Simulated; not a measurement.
**Pressure against volume: LaBi**

```xyz
2
Lattice="0.0000 3.2825 3.2825 3.2825 0.0000 3.2825 3.2825 3.2825 0.0000" Properties=species:S:1:pos:R:3 pbc="T T T"
La    0.0000    0.0000    0.0000
Bi    3.2825    3.2825    3.2825
```

The cell is COD entry 9008657, as deposited and not checked against the literature; nothing was relaxed. It differs from other determinations.

Spin–orbit coupling is left out, though it moves levels of the heavy atoms by tenths of an eV or more.

Methods: DFT, PBE, all-electron LAPW, scalar-relativistic; DFT, PBE, PAW with the program's default frozen-core files, scalar-relativistic.

For LAPW: a Γ-centred 10×10×10 k mesh, Fermi–Dirac smearing of 0.03 eV, basis error target 0.25 meV/atom, no spin polarisation. PAW takes a cutoff of 420 eV at this cell. The runs share mesh, smearing and spin set-up. Plane-wave (PAW) pressures include the program's estimate of the Pulay term.

The cell above is scaled evenly, with fractional coordinates and shape held.

```
V/V(cell)  V (Å³/atom)  P, LAPW (GPa)  P, PAW (GPa)
   0.9405       33.264           6.22          6.19
   0.9800       34.661              ?             ?
   1.0000       35.368           2.28          2.26
   1.0200       36.076           1.20          1.18
   1.0600       37.490          -0.67         -0.68
```

(1) Fill in the row V/V(cell) = 0.9800.

(2) What do Birch–Murnaghan fits to the pressures give?

Results:

(1) P, LAPW (GPa) = 3.48, P, PAW (GPa) = 3.45.

(2) LAPW: V0 = 36.95 Å³/atom, B0 = 48 GPa, B0′ = 4.2; PAW: V0 = 36.94 Å³/atom, B0 = 48 GPa, B0′ = 4.2.

Run times: 10 timed runs behind this (inputs of 2 atoms) took 5.4 to 28 s of wall time each (median 17 s), on one thread (processor not recorded). The program was a development build.
